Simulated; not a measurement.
# As2O3: the band gap up the ladder of functionals

One table from this session's results is given with a row withheld; the runs are named, their logs left out.

Code: an electronic-structure code. PAW datasets, plane waves. (Simulation; spin polarisation is off.)

## The cell

The cell was relaxed beforehand with r2SCAN+rVV10.

It is cubic, Fd-3m (No. 227); a = 10.922 Å in the conventional setting, 16.29 Å³ an atom. Around As lie 3 O at 1.80 Å; around O lie 2 As at 1.80 Å.

Coordinates:

```
CELL_PARAMETERS angstrom
0.00000 5.46099 5.46099
5.46099 0.00000 5.46099
5.46099 5.46099 0.00000
ATOMIC_POSITIONS crystal
As 0.85495 0.85495 0.85495
As 0.81485 0.39505 0.39505
As 0.39505 0.39505 0.81485
As 0.39505 0.81485 0.39505
As 0.85495 0.85495 0.43515
As 0.85495 0.43515 0.85495
As 0.43515 0.85495 0.85495
As 0.39505 0.39505 0.39505
O 0.92683 0.57317 0.92683
O 0.67683 0.32317 0.67683
O 0.92683 0.92683 0.57317
O 0.57317 0.92683 0.92683
O 0.92683 0.57317 0.57317
O 0.57317 0.57317 0.92683
O 0.32317 0.32317 0.67683
O 0.67683 0.67683 0.32317
O 0.57317 0.92683 0.57317
O 0.32317 0.67683 0.67683
O 0.67683 0.32317 0.32317
O 0.32317 0.67683 0.32317
```

Set-up of the first run:

Input file input.yaml:

```yaml
crystal:
  lattice:
    - [0.0, 5.4609898878, 5.4609898878]
    - [5.4609898878, 0.0, 5.4609898878]
    - [5.4609898878, 5.4609898878, 0.0]
  atoms:
    - { symbol: As, position: [0.8549502845, 0.8549502845, 0.8549502845] }
    - { symbol: As, position: [0.8148508535, 0.3950497155, 0.3950497155] }
    - { symbol: As, position: [0.3950497155, 0.3950497155, 0.8148508535] }
    - { symbol: As, position: [0.3950497155, 0.8148508535, 0.3950497155] }
    - { symbol: As, position: [0.8549502845, 0.8549502845, 0.4351491465] }
    - { symbol: As, position: [0.8549502845, 0.4351491465, 0.8549502845] }
    - { symbol: As, position: [0.4351491465, 0.8549502845, 0.8549502845] }
    - { symbol: As, position: [0.3950497155, 0.3950497155, 0.3950497155] }
    - { symbol: O, position: [0.9268303867, 0.5731696133, 0.9268303867] }
    - { symbol: O, position: [0.6768303867, 0.3231696133, 0.6768303867] }
    - { symbol: O, position: [0.9268303867, 0.9268303867, 0.5731696133] }
    - { symbol: O, position: [0.5731696133, 0.9268303867, 0.9268303867] }
    - { symbol: O, position: [0.9268303867, 0.5731696133, 0.5731696133] }
    - { symbol: O, position: [0.5731696133, 0.5731696133, 0.9268303867] }
    - { symbol: O, position: [0.3231696133, 0.3231696133, 0.6768303867] }
    - { symbol: O, position: [0.6768303867, 0.6768303867, 0.3231696133] }
    - { symbol: O, position: [0.5731696133, 0.9268303867, 0.5731696133] }
    - { symbol: O, position: [0.3231696133, 0.6768303867, 0.6768303867] }
    - { symbol: O, position: [0.6768303867, 0.3231696133, 0.3231696133] }
    - { symbol: O, position: [0.3231696133, 0.6768303867, 0.3231696133] }
kpoints:
  mp_grid: { grid: [4, 4, 4] }
  band_path:
    path:
      - [[0.0, 0.0, 0.0], [0.5, 1.084669649636e-34, 0.5], [0.625, 0.25, 0.625]]
      - [[0.375, 0.375, 0.75], [0.0, 0.0, 0.0], [0.5, 0.5, 0.5], [0.5, 0.25, 0.75], [0.5, 1.084669649636e-34, 0.5]]
    npoints: 10
hamiltonian:
  xc: pbe
scf:
  occupations: { method: fermi_dirac, width: 0.02 }
  n_extra_bands: 9
output:
  forces: true
  stress: true
  eigenvalues: true
```

Among the steps run: Band structure with PBE; Single point with r2SCAN; HSE06 at the same geometry; PBE+SOC; PBE0.

One table of the session follows, with a row left open; its other results are not shown here.

```
  level  gap (eV)
    PBE      4.17
 r2SCAN         ?
  HSE06      5.40
PBE+SOC      4.16
   PBE0      6.15
```

Q: Estimate the row for r2SCAN from the others.

The run gave: gap (eV): 4.56. In the column «gap (eV)» it lies between PBE (4.17) and HSE06 (5.40).

Meshes: PBE 4×4×4, r2SCAN 4×4×4, HSE06 2×2×2, PBE+SOC 4×4×4, PBE0 2×2×2

PBE+SOC gives the least gap, 4.16 eV, and PBE0 the largest, 6.15 eV. Against HSE06, PBE is short by 1.23 eV, at 77 % of it, and r2SCAN 85 %. PBE0 lies 0.75 eV above HSE06, which differs from it by screening the long-range exchange.

Limits of these values: Warnings in the runs' records: stress scf threshold loose, stress exchange threshold loose.

Time and hardware: 5 timed runs behind this (inputs of 20 atoms) took 3.3 to 49 s of wall time each (median 4.7 s), on one NVIDIA H100 GPU, with 2 threads of AMD EPYC 7R13 (Zen 3). For example: PBE band structure, 3.3 s; r2SCAN single point, 3.9 s; PBE0 single point, 45 s; HSE06 single point, 49 s. This isn't a like-for-like benchmark. The hosts were shared, so the times are rough. The program was a development build.
